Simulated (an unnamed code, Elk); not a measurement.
Bands of GdTe

```
Gd Te
1.0
     0.00000    3.11293    3.11293
     3.11293    0.00000    3.11293
     3.11293    3.11293    0.00000
Gd Te
1 1
Direct
  0.00000 0.00000 0.00000
  0.50000 0.50000 0.50000
```

Atoms are numbered in the order listed.

The cell is the one relaxed in the Materials Project (mp-574283), not relaxed further here; entries there can be hypothetical.

Semilocal functionals without a Hubbard term describe localised f shells poorly; where the shell is localised, the real material differs.

Runs of this kind can end on a higher state of the open shell or of the magnetic order, so this needn't be the ground state of the method.

Spin–orbit coupling is left out, though it moves levels of the heavy atoms by tenths of an eV or more.

The calculation used Elk 11.2.3 with local patches, DFT, PBE, all-electron APW+lo, Dirac cores, scalar-relativistic bands.

Sampling and basis: a Γ-centred 8×8×8 k mesh, Fermi–Dirac smearing of 0.0816 eV, R·Kmax = 8 on the mean sphere radius, lmax = 10, spin-polarised from start moments Gd1 up, ending with a cell moment of 6.73 μB; the unnamed code's LAPW agrees with Elk's plain run of this crystal in finding no gap and within 0.2 μB a magnetic atom in the moment (where the two part, Elk's levels and gaps are left out).

Points in fractions of the reciprocal vectors of this cell: Γ (0, 0, 0), X (0.5, 0, 0.5), U (0.625, 0.25, 0.625), K (0.375, 0.375, 0.75), L (0.5, 0.5, 0.5), W (0.5, 0.25, 0.75). The path joins them by straight lines in the order Γ–X–U–K–Γ–L–W–X; legs that retrace an earlier one aren't tabulated. Energies are in eV from the Fermi level.

(1) Metal or insulator at this level of theory?

(2) Tabulate bands 10 to 17 of the spin-down channel, counted from the lowest band of the run, along the path.

## Answers

(1) No gap opens: metallic or semimetallic.

(2) 
```
k (1/Å)  point  band 10  band 11  band 12  band 13  band 14  band 15  band 16  band 17
   0.00      Γ   -12.80    -2.25    -2.25    -2.25     0.19     0.43     0.43     0.44
   0.10          -12.77    -2.48    -2.29    -2.29     0.16     0.40     0.40     0.43
   0.19          -12.69    -3.00    -2.39    -2.39     0.07     0.35     0.35     0.41
   0.29          -12.57    -3.59    -2.53    -2.53    -0.10     0.33     0.33     0.40
   0.38          -12.44    -4.09    -2.66    -2.66    -0.32     0.32     0.32     0.36
   0.48          -12.31    -4.45    -2.77    -2.77    -0.55     0.31     0.31     0.32
   0.58          -12.21    -4.66    -2.86    -2.86    -0.77     0.30     0.31     0.32
   0.67          -12.15    -4.70    -2.92    -2.92    -0.95     0.29     0.32     0.32
   0.77          -12.12    -4.63    -2.95    -2.95    -1.10     0.28     0.32     0.32
   0.87          -12.12    -4.50    -2.97    -2.97    -1.20     0.28     0.32     0.33
   0.96          -12.12    -4.41    -2.98    -2.98    -1.25     0.28     0.31     0.33
   1.01      X   -12.12    -4.40    -2.98    -2.98    -1.26     0.28     0.31     0.33
   1.05          -12.12    -4.39    -3.02    -2.99    -1.22     0.28     0.31     0.33
   1.14          -12.09    -4.37    -3.31    -3.06    -1.00     0.28     0.31     0.33
   1.23          -12.04    -4.33    -3.73    -3.18    -0.68     0.27     0.31     0.32
   1.32          -11.97    -4.27    -4.17    -3.33    -0.34     0.26     0.31     0.32
   1.37      U   -11.94    -4.37    -4.22    -3.40    -0.18     0.26     0.31     0.32
   1.41          -11.93    -4.44    -4.20    -3.43    -0.13     0.25     0.31     0.32
   1.51          -11.90    -4.56    -4.12    -3.56     0.01     0.24     0.31     0.32
   1.60          -11.89    -4.63    -4.02    -3.69     0.12     0.21     0.31     0.32
   1.70          -11.89    -4.65    -3.99    -3.74     0.15     0.19     0.31     0.32
   1.79          -11.90    -4.60    -4.07    -3.63     0.07     0.23     0.31     0.32
   1.89          -11.91    -4.50    -4.16    -3.49    -0.06     0.25     0.31     0.32
   1.98      K   -11.94    -4.37    -4.22    -3.40    -0.18     0.25     0.31     0.32
   2.08          -11.87    -4.76    -4.11    -3.54     0.06     0.24     0.31     0.32
   2.18          -11.84    -5.02    -3.97    -3.64     0.18     0.21     0.30     0.32
   2.28          -11.86    -5.13    -3.79    -3.67     0.18     0.23     0.30     0.32
   2.37          -11.93    -5.08    -3.64    -3.59     0.14     0.26     0.30     0.32
   2.47          -12.06    -4.86    -3.54    -3.35     0.10     0.27     0.30     0.34
   2.57          -12.22    -4.50    -3.36    -3.10     0.06     0.29     0.30     0.35
   2.67          -12.40    -4.03    -3.12    -2.85     0.04     0.30     0.31     0.36
   2.76          -12.56    -3.48    -2.84    -2.61     0.06     0.32     0.33     0.37
   2.86          -12.69    -2.92    -2.56    -2.42     0.11     0.35     0.36     0.40
   2.96          -12.77    -2.44    -2.33    -2.29     0.17     0.40     0.40     0.43
   3.05      Γ   -12.80    -2.25    -2.25    -2.25     0.19     0.43     0.43     0.44
   3.15          -12.77    -2.41    -2.31    -2.31     0.17     0.40     0.40     0.43
   3.24          -12.70    -2.83    -2.49    -2.49     0.12     0.36     0.36     0.39
   3.33          -12.58    -3.37    -2.72    -2.72     0.07     0.33     0.33     0.37
   3.42          -12.42    -3.93    -2.97    -2.97     0.04     0.31     0.31     0.36
   3.51          -12.24    -4.47    -3.21    -3.21     0.03     0.29     0.30     0.35
   3.61          -12.06    -4.95    -3.42    -3.42     0.04     0.28     0.29     0.35
   3.70          -11.90    -5.34    -3.58    -3.58     0.07     0.28     0.28     0.34
   3.79          -11.77    -5.62    -3.69    -3.69     0.09     0.27     0.28     0.34
   3.88          -11.70    -5.76    -3.75    -3.75     0.10     0.27     0.28     0.34
   3.93      L   -11.69    -5.78    -3.76    -3.76     0.10     0.27     0.28     0.34
   3.98          -11.69    -5.77    -3.76    -3.75     0.11     0.27     0.28     0.33
   4.07          -11.71    -5.68    -3.79    -3.73     0.12     0.27     0.27     0.33
   4.17          -11.74    -5.52    -3.83    -3.70     0.13     0.26     0.28     0.33
   4.26          -11.79    -5.28    -3.88    -3.67     0.15     0.24     0.29     0.32
   4.36          -11.84    -5.00    -3.93    -3.67     0.16     0.21     0.30     0.32
   4.45          -11.88    -4.69    -3.98    -3.73     0.16     0.19     0.31     0.32
   4.55          -11.91    -4.39    -4.00    -3.87     0.16     0.17     0.31     0.32
   4.64      W   -11.92    -4.18    -4.01    -4.01     0.16     0.16     0.32     0.32
   4.73          -11.94    -4.15    -4.10    -3.84     0.04     0.22     0.32     0.32
   4.83          -11.98    -4.25    -3.88    -3.63    -0.21     0.25     0.31     0.33
   4.92          -12.04    -4.33    -3.56    -3.40    -0.59     0.27     0.31     0.32
   5.01          -12.09    -4.37    -3.23    -3.17    -0.97     0.28     0.31     0.33
   5.10          -12.12    -4.39    -3.01    -3.01    -1.22     0.28     0.31     0.33
   5.15      X   -12.12    -4.40    -2.98    -2.98    -1.26     0.28     0.31     0.33
```

Wall time of the runs with 2 atoms in the input: unnamed code, 75 s on one thread (processor not recorded). Some hosts were shared, and the unnamed code was a development build.
